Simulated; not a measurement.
**SrZrS3: relaxing cell and atoms**

The task, for SrZrS3: one run (relaxing cell and atoms).

Method: DFT PBE, scalar-relativistic, plane waves, PAW.

## 1. Starting point

It takes space group Pnma (No. 62, orthorhombic). Conventional cell: a = 8.587 Å, b = 3.840 Å, c = 13.996 Å, α = 90.00°, β = 90.00°, γ = 90.00°. Around Sr (site symmetry m) lie 8 S at 3.07 to 3.35 Å. Zr (site symmetry m) has 6 S at 2.45 to 2.65 Å as nearest neighbours. S (site symmetry m) is surrounded by 2 Zr at 2.58 Å and 3 Sr at 3.12 to 3.35 Å. S (site symmetry m) has 1 Zr at 2.45 Å and 4 Sr at 3.07 to 3.11 Å as nearest neighbours. S (site symmetry m) has 3 Zr at 2.60 to 2.65 Å and 1 Sr at 3.09 Å as nearest neighbours.

As a file:

```
CELL_PARAMETERS angstrom
8.58682 0.00000 0.00000
0.00000 3.84020 0.00000
0.00000 0.00000 13.99647
ATOMIC_POSITIONS crystal
Sr 0.06632 0.25000 0.17934
Sr 0.93368 0.75000 0.82066
Sr 0.56632 0.25000 0.32066
Sr 0.43368 0.75000 0.67934
Zr 0.67230 0.75000 0.05705
Zr 0.17230 0.75000 0.44295
Zr 0.82770 0.25000 0.55705
Zr 0.32770 0.25000 0.94295
S 0.66365 0.75000 0.48628
S 0.20665 0.25000 0.78427
S 0.48475 0.25000 0.10581
S 0.98475 0.25000 0.39419
S 0.33635 0.25000 0.51372
S 0.01525 0.75000 0.60581
S 0.16365 0.75000 0.01372
S 0.70665 0.25000 0.71573
S 0.29335 0.75000 0.28427
S 0.79335 0.75000 0.21573
S 0.83635 0.25000 0.98628
S 0.51525 0.75000 0.89419
```

The structure rests on an entry of the Materials Project (structure only); cell or positions may have been set otherwise for this series.

## 2. Relaxing cell and atoms: SrZrS3, no spin

File input.yaml:

```yaml
crystal:
  lattice:
    - [8.58682343, 0.0, 0.0]
    - [0.0, 3.84019975, 0.0]
    - [0.0, 0.0, 13.99646858]
  atoms:
    - { symbol: Sr, position: [0.06631842, 0.25, 0.17933728] }
    - { symbol: Sr, position: [0.93368158, 0.75, 0.82066272] }
    - { symbol: Sr, position: [0.56631842, 0.25, 0.32066272] }
    - { symbol: Sr, position: [0.43368158, 0.75, 0.67933728] }
    - { symbol: Zr, position: [0.67229793, 0.75, 0.05704884] }
    - { symbol: Zr, position: [0.17229793, 0.75, 0.44295116] }
    - { symbol: Zr, position: [0.82770207, 0.25, 0.55704884] }
    - { symbol: Zr, position: [0.32770207, 0.25, 0.94295116] }
    - { symbol: S, position: [0.66365179, 0.75, 0.48627987] }
    - { symbol: S, position: [0.20665262, 0.25, 0.78426736] }
    - { symbol: S, position: [0.48474767, 0.25, 0.10581465] }
    - { symbol: S, position: [0.98474767, 0.25, 0.39418535] }
    - { symbol: S, position: [0.33634821, 0.25, 0.51372013] }
    - { symbol: S, position: [0.01525233, 0.75, 0.60581465] }
    - { symbol: S, position: [0.16365179, 0.75, 0.01372013] }
    - { symbol: S, position: [0.70665262, 0.25, 0.71573264] }
    - { symbol: S, position: [0.29334738, 0.75, 0.28426736] }
    - { symbol: S, position: [0.79334738, 0.75, 0.21573264] }
    - { symbol: S, position: [0.83634821, 0.25, 0.98627987] }
    - { symbol: S, position: [0.51525233, 0.75, 0.89418535] }
scf:
  occupations: { method: fixed }
output:
  forces: true
  stress: true
  eigenvalues: true
  write_density: true
  write_potential: true
  elf: true
  volumetric_format: npy
kpoints:
  mp_grid: { grid: [4, 6, 2] }
hamiltonian:
  xc: pbe
relax:
  f_tol: 0.005
  max_steps: 60
  cell: { stress_tol: 0.03 }
```

The run is started by

```
> dft run input.yaml --threads 8 --pin off --max-ram 16384MiB --backend cpu --events-out ev --progress --plain --runs-dir out
```

Standard output:

```text
Warning: RAYON_NUM_THREADS=8 ignored (pool sized by the plan → 8); use --threads N
Engine: dft, aarch64-unknown-linux-gnu
Pseudopotentials: kind: paw
Pseudopotential: Sr, paw, valence charge 10, recommended cutoff 420 eV (normal), Sr.paw
Pseudopotential: Zr, paw, valence charge 12, recommended cutoff 420 eV (normal), Zr.paw
Pseudopotential: S, paw, valence charge 6, recommended cutoff 420 eV (normal), S.paw
Functional definition: PBE
  parameter kappa = 0.804
  parameter beta = 0.06672455060314922
  exchange = pbe_x(kappa = kappa, mu = beta*pi^2/3)
  correlation = pbe_c(beta = beta)
Crystal: 20 atoms, lattice volume = 461.535 Å³
Basis set: ecut = 420 eV, 9071 PW (Γ), exchange–correlation on 120×54×192 points (8 copies of the dense FFT grid, shifted against one another)
Bands: 100, of which v1, the nominal top of the filled ones, is band 80 counted from 1 (79 counted from 0)
Symmetry: 8 space group operations
Space group: Pnma (ITA 62), of the structure as read, at distance tolerance 7.7e-5 Å
k-points: 24 of 48
Non-local potential: Sr, projectors of the file, l = 0: 3, l = 1: 2, l = 2: 2
Non-local potential: Zr, projectors of the file, l = 0: 3, l = 1: 2, l = 2: 2, l = 3: 2
Non-local potential: S, projectors of the file, l = 0: 2, l = 1: 2, l = 2: 2
PAW form: soft (Blöchl's): semilocal exchange-correlation on the pseudo side does not see the compensation charge
PAW one-centre angular grid: Sr, 110 points (default); XC on 64 Gauss nodes
PAW one-centre angular grid: Zr, 590 points (default); XC on 64 Gauss nodes
PAW one-centre angular grid: S, 110 points (default); XC on 64 Gauss nodes
Initial density: superposition of atomic densities (neutral atoms: chi_scale 0, normalization atom), corrected by the library's trained network
Initial wavefunctions: pseudopotential atomic-orbital guess
Functional: x = pbe(κ = 0.804, μ = 0.2195149727645171), c = pbe(β = 0.06672455060314922)
SCF iter   1: F=—  HF=-41773.288661 eV  |F-HF|=—  |Δ(HF+E_count)|=         —  Δρ=1.49e-3  dr2=2.14e-2  ethr=1.77e-3  ⟨swp⟩=5.0  Hψ=9280  notcnv=0  defer=406
preconditioner: auto → Resta (q_TF=auto, 2.287 Å⁻¹)  ε∞=4.5  [insulator: Δε(μ)=0.589 eV  Ē_g=10.088 eV  n_scr=102 (ndim 8)  ℏωp=18.9 eV  f_vac=0.000  ε∞_Penn≈4.5]
SCF iter   2: F=—  HF=-41773.285867 eV  |F-HF|=—  |Δ(HF+E_count)|=   2.79e-3  Δρ=8.18e-4  dr2=4.46e-3  ethr=1.34e-5  ⟨swp⟩=2.7  Hψ=4762  notcnv=0  defer=428
SCF iter   3: F=—  HF=-41773.286508 eV  |F-HF|=—  |Δ(HF+E_count)|=   6.41e-4  Δρ=2.55e-4  dr2=5.78e-4  ethr=2.78e-6  ⟨swp⟩=2.0  Hψ=2932  notcnv=0  defer=428
SCF iter   4: F=—  HF=-41773.286568 eV  |F-HF|=—  |Δ(HF+E_count)|=   6.02e-5  Δρ=8.24e-5  dr2=7.33e-5  ethr=3.61e-7  ⟨swp⟩=2.0  Hψ=2880  notcnv=0  defer=417
SCF iter   5: F=—  HF=-41773.286274 eV  |F-HF|=—  |Δ(HF+E_count)|=   2.94e-4  Δρ=3.52e-5  dr2=7.34e-6  ethr=4.58e-8  ⟨swp⟩=2.0  Hψ=3120  notcnv=0  defer=395
SCF iter   6: F=—  HF=-41773.286277 eV  |F-HF|=—  |Δ(HF+E_count)|=   2.66e-6  Δρ=8.77e-6  dr2=3.46e-7  ethr=4.59e-9  ⟨swp⟩=2.0  Hψ=3142  notcnv=0  defer=395
SCF iter   7: F=-41773.286277 eV  HF=-41773.286277 eV  |F-HF|=8.60e-9  |Δ(HF+E_count)|=   4.29e-7  Δρ=2.35e-6  dr2=3.14e-8  ethr=6.25e-11  ⟨swp⟩=21.8  Hψ=23888  notcnv=0
SCF 1 converged in 7 iterations: F = -41773.286277 eV  dr2 = 3.14e-8
relax step   1: F+E_penalty+E_count = -41773.28627735 eV  Δ(F+E_penalty+E_count) = +0.000e0 eV  max|allowed force component| = 5.449e-2 eV/Å  Δτ_max = 0.0000 Å  P = +0.373 GPa  Ω = 461.535 Å³  (7 SCF iters, dr2 threshold 1.00e-7 eV, accepted)
[... from here on, the SCF cycles and remarks between the steps are left out ...]
relax step   2: F+E_penalty+E_count = -41773.28776044 eV  Δ(F+E_penalty+E_count) = -1.483e-3 eV  max|allowed force component| = 7.742e-2 eV/Å  Δτ_max = 0.0286 Å  P = -0.277 GPa  Ω = 465.246 Å³  energy of the carried Pulay correction = -2.539e-4 eV  (6 SCF iters, dr2 threshold 5.11e-7 eV, accepted)
relax step   3: F+E_penalty+E_count = -41773.29282593 eV  Δ(F+E_penalty+E_count) = -5.065e-3 eV  max|allowed force component| = 1.967e-2 eV/Å  Δτ_max = 0.0109 Å  P = -0.077 GPa  Ω = 464.682 Å³  energy of the carried Pulay correction = -2.154e-4 eV  (5 SCF iters, dr2 threshold 5.18e-7 eV, accepted)
relax step   4: F+E_penalty+E_count = -41773.29373430 eV  Δ(F+E_penalty+E_count) = -9.084e-4 eV  max|allowed force component| = 1.298e-2 eV/Å  Δτ_max = 0.0082 Å  P = +0.020 GPa  Ω = 464.392 Å³  energy of the carried Pulay correction = -1.956e-4 eV  (7 SCF iters, dr2 threshold 2.53e-8 eV, accepted)
relax step   5: F+E_penalty+E_count = -41773.29405669 eV  Δ(F+E_penalty+E_count) = -3.224e-4 eV  max|allowed force component| = 1.280e-2 eV/Å  Δτ_max = 0.0075 Å  P = +0.031 GPa  Ω = 464.299 Å³  energy of the carried Pulay correction = -1.893e-4 eV  (6 SCF iters, dr2 threshold 2.98e-8 eV, accepted)
relax step   6: F+E_penalty+E_count = -41773.29422762 eV  Δ(F+E_penalty+E_count) = -1.709e-4 eV  max|allowed force component| = 1.150e-2 eV/Å  Δτ_max = 0.0049 Å  P = +0.012 GPa  Ω = 464.611 Å³  energy of the carried Pulay correction = -2.106e-4 eV  (6 SCF iters, dr2 threshold 1.02e-8 eV, accepted)
relax step   7: F+E_penalty+E_count = -41773.29426448 eV  Δ(F+E_penalty+E_count) = -3.686e-5 eV  max|allowed force component| = 9.511e-4 eV/Å  Δτ_max = 0.0027 Å  P = -0.002 GPa  Ω = 464.771 Å³  energy of the carried Pulay correction = -2.215e-4 eV  (6 SCF iters, dr2 threshold 8.26e-9 eV, accepted)
relax step   8: F+E_penalty+E_count = -41773.29449120 eV  Δ(F+E_penalty+E_count) = -2.267e-4 eV  max|allowed force component| = 9.550e-4 eV/Å  Δτ_max = 0.0000 Å  P = -0.002 GPa  Ω = 464.771 Å³  stress off target by 6.10e-3 GPa  SCF on the basis re-selected at this cell (its energy is not comparable with the rows above)  (5 SCF iters)
basis re-selected at this cell: Δ(F+E_penalty+E_count) = -2.267e-4 eV, ΔP = +0.000 GPa vs the last step (what re-selecting the basis moved, of the pressure what is left beyond the Pulay correction that the steps carried, after the strain that the cell walked since its last selection, with what the two solves' SCF thresholds leave and, on support functions, any second-order correction that the steps lacked; it is no measure of the basis error at this ecutwfc). This SCF's stress stands 6.10e-3 GPa from its target on what of the cell is left free (relax.cell.stress_tol is 3.00e-2 GPa) and its largest allowed force component is 9.55e-4 eV/Å (relax.f_tol is 5.00e-3 eV/Å): within both
SCF converged after 5 iterations
Free energy (F): -41773.294491 eV
Harris-Foulkes:  -41773.294491 eV  (|F-HF|=1.46e-11)
Internal energy: -41773.294491 eV  (E = F + TS)
E sigma→0 (E₀):  -41773.294491 eV
Fermi energy:    7.766847 eV
--- Per-component energies (eV) ---
  E_band       = -931.069057
  E_kinetic    = 3596.969770
  E_local      = -7416.859712  (includes V_loc(G=0)·N_el)
  E_nonlocal   = 1457.605180
  E_hartree    = 2221.742967
  E_xc         = -2514.902185
  E_vxc        = -2473.410869  (∫ρ·V_xc dr)
  E_paw        = -29794.939237  (= ΣΔE_a)
  E_vpaw       = -538.859546  (= ΣTr[D̂ρ^β])
  E_aug_tail   = 0.000111  (compensation charges beyond the density's cutoff)
  E_ewald      = -9322.911385
  E_smearing   = -0.000000  (= −TS)
  E_closure    = -0.000000  (closes the sum)
  Σ components = -41773.294491   (vs F -41773.294491, Δ=0.00e0)
--- Forces (eV/Å), atoms counted from 1 ---
  atom   1  Sr     0.00085543     0.00000000     0.00044400
  atom   2  Sr    -0.00085543     0.00000000    -0.00044400
  atom   3  Sr     0.00085543     0.00000000    -0.00044400
  atom   4  Sr    -0.00085543     0.00000000     0.00044400
  atom   5  Zr     0.00008030     0.00000000     0.00064780
  atom   6  Zr     0.00008030     0.00000000    -0.00064780
  atom   7  Zr    -0.00008030     0.00000000     0.00064780
  atom   8  Zr    -0.00008030     0.00000000    -0.00064780
  atom   9  S     -0.00032425     0.00000000    -0.00013787
  atom  10  S      0.00095501    -0.00000000     0.00022771
  atom  11  S     -0.00038090     0.00000000    -0.00013372
  atom  12  S     -0.00038090     0.00000000     0.00013372
  atom  13  S      0.00032425     0.00000000     0.00013787
  atom  14  S      0.00038090     0.00000000    -0.00013372
  atom  15  S     -0.00032425     0.00000000     0.00013787
  atom  16  S      0.00095501    -0.00000000    -0.00022771
  atom  17  S     -0.00095501     0.00000000     0.00022771
  atom  18  S     -0.00095501     0.00000000    -0.00022771
  atom  19  S      0.00032425     0.00000000    -0.00013787
  atom  20  S      0.00038090     0.00000000     0.00013372
  max |Σ_I F_I| component: 5.42e-19 eV/Å
--- Stress (GPa, compression-positive) ---
        0.003879       0.000000       0.000000
        0.000000      -0.002549       0.000000
        0.000000       0.000000      -0.006101
  P = ⅓ Tr σ = -0.0016 GPa (-0.016 kbar)
--- Band table (eV; the first three rows and the last of 24) ---
  k-point 0: bands = ["-41.4901", "-41.4901", "-41.4858", "-41.4858", "-26.7422", "-26.7420", "-26.7406", "-26.7404", "-19.5795", "-19.5794", "-19.5441", "-19.5441", "-19.4962", "-19.4962", "-19.4711", "-19.4710", "-19.4531", "-19.4531", "-19.4372", "-19.4372", "-8.8452", "-8.8389", "-8.8362", "-8.8279", "-8.8156", "-8.7919", "-8.7371", "-8.7363", "-8.6774", "-8.6766", "-8.6710", "-8.6701", "-4.9722", "-4.7438", "-4.1848", "-4.1423", "-3.9136", "-3.8113", "-3.7788", "-3.7691", "-3.6330", "-3.5430", "-3.4807", "-3.4179", "3.5646", "3.7648", "3.8241", "3.8574", "3.8655", "4.0594", "4.1790", "4.4741", "4.6544", "4.6565", "4.6866", "4.7279", "4.7854", "4.8237", "4.8349", "5.3471", "5.5618", "5.5844", "5.6156", "5.8340", "5.8359", "5.8910", "6.1642", "6.2098", "6.4202", "6.4786", "6.5441", "6.5853", "6.6343", "6.7610", "6.8494", "7.0315", "7.3514", "7.3601", "7.5652", "7.7668", "8.3747", "8.6668", "9.2219", "9.2628", "9.7488", "9.9918", "10.1422", "10.1610", "10.1799", "10.3159", "10.3261", "10.4654", "10.6544", "10.9512", "11.3969", "11.8595", "11.9230", "12.0221", "12.1103", "12.2094"]
[... 3 lines left out ...]
--- Relaxed structure (7 steps of the walk, 7 accepted, 1 SCFs on fresh bases) ---
  F+E_penalty+E_count = -41773.29449120 eV   max|allowed force component| = 9.550e-4 eV/Å   (the final SCF, on the basis selected at the relaxed cell)
  cell:  # Å, volume = 464.7714 Å³
    - [8.646280720378694, 0.0, 0.0]
    - [0.0, 3.8391754962746614, 0.0]
    - [0.0, 0.0, 14.00142124685068]
  atoms:
    - { symbol: Sr, position: [0.062250903700179286, 0.24999999999999997, 0.18046981236699738] }
    - { symbol: Sr, position: [0.9377490962998207, 0.7499999999999999, 0.8195301876330023] }
    - { symbol: Sr, position: [0.5622509037001792, 0.24999999999999997, 0.31953018763300234] }
    - { symbol: Sr, position: [0.43774909629982073, 0.7499999999999999, 0.6804698123669973] }
    - { symbol: Zr, position: [0.6731164405304296, 0.7499999999999999, 0.055820621745395864] }
    - { symbol: Zr, position: [0.17311644053042954, 0.7499999999999999, 0.4441793782546041] }
    - { symbol: Zr, position: [0.8268835594695704, 0.24999999999999997, 0.5558206217453957] }
    - { symbol: Zr, position: [0.32688355946957054, 0.24999999999999997, 0.9441793782546039] }
    - { symbol: S, position: [0.6634695152117797, 0.7499999999999999, 0.48418253454527616] }
    - { symbol: S, position: [0.2084001650898855, 0.24999999999999997, 0.7844546751250683] }
    - { symbol: S, position: [0.48711219261223776, 0.24999999999999997, 0.10532882199333196] }
    - { symbol: S, position: [0.9871121926122379, 0.24999999999999997, 0.39467117800666796] }
    - { symbol: S, position: [0.33653048478822045, 0.24999999999999997, 0.5158174654547237] }
    - { symbol: S, position: [0.012887807387762327, 0.7499999999999999, 0.605328821993332] }
    - { symbol: S, position: [0.1634695152117796, 0.7499999999999999, 0.015817465454723637] }
    - { symbol: S, position: [0.7084001650898855, 0.24999999999999997, 0.7155453248749315] }
    - { symbol: S, position: [0.29159983491011443, 0.7499999999999999, 0.28445467512506833] }
    - { symbol: S, position: [0.7915998349101147, 0.7499999999999999, 0.21554532487493158] }
    - { symbol: S, position: [0.8365304847882205, 0.24999999999999997, 0.9841825345452762] }
    - { symbol: S, position: [0.5128878073877624, 0.7499999999999999, 0.8946711780066678] }
```

Wall time 1.7 min (8 threads of Arm Neoverse V1, shared host); peak memory 2.6 GiB.

Step by step:

```
step  energy from step 1 (eV/cell)  largest force component (eV/Å)  pressure (GPa)  volume (Å³)
   1                        0.0000                          0.0545            0.37       461.54
   2                       -0.0015                          0.0774           -0.28       465.25
   3                       -0.0065                          0.0197           -0.08       464.68
   4                       -0.0075                          0.0130            0.02       464.39
   5                       -0.0078                          0.0128            0.03       464.30
   6                       -0.0080                          0.0115            0.01       464.61
   7                       -0.0080                          0.0010            0.00       464.77
   8                       -0.0082                          0.0010            0.00       464.77
```

Step 1 is the start. Step 8 repeats the geometry before it on a plane-wave basis chosen anew for that cell, so its energy need not be comparable with the rows above.

|  | before | after | change |
| --- | --- | --- | --- |
| a (Å) | 8.587 | 8.646 | +0.7 % |
| b (Å) | 3.840 | 3.839 | 0.0 % |
| c (Å) | 13.996 | 14.001 | 0.0 % |
| volume (Å³/atom) | 23.08 | 23.24 | +0.7 % |
| shortest distance (Å) | 2.452 | 2.460 | +0.3 % |
| space group (0.01 Å) | Pnma | Pnma | same |

The run keeps the 8 symmetry operations of the start, so it could not have lowered the symmetry.

Density in a lattice plane of the grid's cell (edges 8.65 and 14.00 Å, at 0.250 of the third edge), which holds Sr and Zr and S.

Ten even steps from '0' (0.03 e/Å³) to '9' (3.94 e/Å³):
```
00019920000221
00005600000000
00111000000000
00212000000000
00222000022200
00000000021200
00000000011100
00000000000560
00002210001992
00012110000230
21001100000001
02000000000002
21000004630002
00000005540000
01000000100000
55400000000000
46300022100000
00000020200000
00000012100110
00002300001211
```
Columns run along the first of these edges and rows up along the second, over one cell in 14 and 20 even steps from the bottom left corner. Atoms in the plane (fractional): Sr at (0.06, 0.18), Sr at (0.56, 0.32), Zr at (0.83, 0.56), Zr at (0.33, 0.94), S at (0.21, 0.78), S at (0.49, 0.11), S at (0.99, 0.39), S at (0.34, 0.52), S at (0.71, 0.72), S at (0.84, 0.98).

ELF in the same plane.

Values, 12 rows by 8 columns:
```
0.20 0.07 0.73 0.79 0.06 0.02 0.73 0.89
0.09 0.82 0.85 0.27 0.04 0.05 0.18 0.05
0.11 0.87 0.79 0.53 0.11 0.87 0.79 0.53
0.04 0.06 0.18 0.05 0.09 0.82 0.85 0.27
0.06 0.02 0.72 0.88 0.21 0.08 0.71 0.79
0.36 0.13 0.83 0.48 0.44 0.07 0.26 0.59
0.21 0.66 0.29 0.57 0.06 0.05 0.06 0.86
0.89 0.36 0.04 0.03 0.83 0.81 0.02 0.69
0.44 0.47 0.05 0.03 0.46 0.48 0.05 0.03
0.83 0.80 0.02 0.70 0.89 0.36 0.04 0.03
0.04 0.04 0.06 0.86 0.17 0.66 0.29 0.58
0.44 0.07 0.23 0.61 0.35 0.13 0.83 0.46
```
Columns run along the first of these edges and rows up along the second, over one cell in 8 and 12 even steps from the bottom left corner. Atoms in the plane (fractional): Sr at (0.06, 0.18), Sr at (0.56, 0.32), Zr at (0.83, 0.56), Zr at (0.33, 0.94), S at (0.21, 0.78), S at (0.49, 0.11), S at (0.99, 0.39), S at (0.34, 0.52), S at (0.71, 0.72), S at (0.84, 0.98).

Both are smooth fields of the valence electrons: close to the nuclei they are not physical.

Outside the cores ELF peaks at 0.91 in the shell around S, 0.9 Å from S; 0.90 beside S, off the lines to its neighbours, 0.8 Å from S.

## 3. Results

```
step  volume (Å³/atom)  pressure (GPa)  energy (eV)  gap on the mesh (eV)     time
   2             23.24             0.0   -41773.294                  0.61  1.7 min
```

```
            quantity                                                                       value
relaxed cell, step 2  a = 8.646 Å, b = 3.839 Å, c = 14.001 Å, α = 90.00°, β = 90.00°, γ = 90.00°
```

**Reading.** The values hold for the settings typed; their convergence was not tested in this session.

The gaps are Kohn-Sham values of a semilocal functional, not quasiparticle or optical gaps. Such gaps usually fall short of the measured ones.
